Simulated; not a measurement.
# Hf: the effect of functional

The system is Hf.

```xyz
1
Lattice="-1.7929 1.7929 1.7929 1.7929 -1.7929 1.7929 1.7929 1.7929 -1.7929" Properties=species:S:1:pos:R:3 pbc="T T T"
Hf    0.0000    0.0000    0.0000
```

This isn't the form of Hf at room conditions, which is hcp.

The cell isn't the ideal one: volume scaled by 0.98.

Alike in all runs:

* Program: an electronic-structure code
* Task: single point
* Potentials or basis: all-electron LAPW, scalar-relativistic
* Cutoff: 217 eV (chosen from the basis error)
* Basis error allowed: 0.001 eV/atom
* k mesh: 10 × 10 × 10
* Occupations: fermi-dirac, width 0.05 eV
* Spin: no spin polarisation

```tsv
functional	pressure (GPa)
LDA	-11.2
PBEsol	-7.4
r2SCAN	?
```

Question: What does the run with functional r2SCAN give?

Answer: Pressure -3.7 GPa.

Timing: 3 timed runs behind this needed 1.9 to 2.5 s of wall time each, on one thread of AMD EPYC 9R45 (Zen 5). The hosts were shared with other jobs. The program was a development build.
